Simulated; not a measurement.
I need a charge-density difference against the sublattices of YbC2, space group I4/mmm. Use the DFT code, driven from Python. Level of theory (first run): PBEsol, PAW, cutoff 460 eV, 11×11×11 k-points, Fermi-Dirac smearing of 0.1 eV.

```
Yb C
1.0
    -1.90792    1.90792    3.21379
     1.90792   -1.90792    3.21379
     1.90792    1.90792   -3.21379
Yb C
1 2
Direct
  0.00000 0.00000 0.00000
  0.59808 0.59808 0.00000
  0.40192 0.40192 0.00000
```

`run_drho.py`:
```python
import dft
import numpy as np

vectors0 = np.array([
    [-1.907923, 1.907923, 3.21379],
    [1.907923, -1.907923, 3.21379],
    [1.907923, 1.907923, -3.21379],
])
sites = [
    ("Yb", [0.0, 0.0, 0.0]),
    ("C", [0.598083, 0.598083, 0.0]),
    ("C", [0.401917, 0.401917, 0.0]),
]


def make_crystal(cell):
    crystal = dft.Crystal(lattice=dft.Lattice.of(cell))
    for symbol, position in sites:
        crystal = crystal.atom(symbol, position)
    return crystal


def main() -> None:
    def solve(crystal):
        return (
            crystal.calculation()
            .functional(dft.Functional.PBESOL)
            .occupations("Fermi-Dirac")
            .basis(460, grid_basis="typed")
            .kpoints(11, 11, 11)
            .density()
            .run(threads=1)
        )


    whole = solve(make_crystal(vectors0))
    difference = whole.density().channels[0].density_e_per_ang3.copy()
    binding = whole.report["free_energy_ev"]
    for element in ["Yb", "C"]:
        part = dft.Crystal(lattice=dft.Lattice.of(vectors0))
        for symbol, position in sites:
            if symbol == element:
                part = part.atom(symbol, position)
        alone = solve(part)
        difference -= alone.density().channels[0].density_e_per_ang3
        binding -= alone.report["free_energy_ev"]
        print(f"{element} sublattice: {alone.report['n_electrons']:g} electrons, {alone.report['n_iterations']} iterations")

    voxel = abs(np.linalg.det(vectors0)) / difference.size
    print(f"energy of the crystal less its unpolarised sublattices: {binding / len(sites):.4f} eV/atom")
    print(f"net charge of the difference {difference.sum() * voxel:.5f} e, charge rearranged {0.5 * np.abs(difference).sum() * voxel:.3f} e")
    print(f"extremes {difference.min():.4f} and {difference.max():.4f} e/A^3")
    for (symbol, position) in sites:
        index = tuple(int(round(p * n)) % n for p, n in zip(position, difference.shape))
        print(f"  change of the pseudo-density at the grid point nearest {symbol}: {difference[index]:+.4f} e/A^3")


if __name__ == "__main__":
    main()
```

```console
$ python run_drho.py
Yb sublattice: 24 electrons, 7 iterations
C sublattice: 8 electrons, 7 iterations
energy of the crystal less its unpolarised sublattices: -3.1789 eV/atom
net charge of the difference 0.00000 e, charge rearranged 0.539 e
extremes -0.4082 and 0.4225 e/A^3
  change of the pseudo-density at the grid point nearest Yb: -0.4082 e/A^3
  change of the pseudo-density at the grid point nearest C: +0.0988 e/A^3
  change of the pseudo-density at the grid point nearest C: +0.0988 e/A^3
```

Notes:
- Semilocal functionals put the nearly full 4f shell of Yb too close to the Fermi level.
- The fields are valence quantities on the plane-wave grid; their values near the nuclei depend on the potentials.
- The structure comes from a database of computed cells and needn't be a stable or known phase.
- Charge moved counts every rearrangement, bonding and polarisation too, and is no transfer between atoms; the bare sublattices are artificial references. Values near the nuclei depend on the potentials.
- Finished in 12 s on 1 thread of Arm Neoverse V2, with other jobs on the host, peak memory 0.45 GiB.
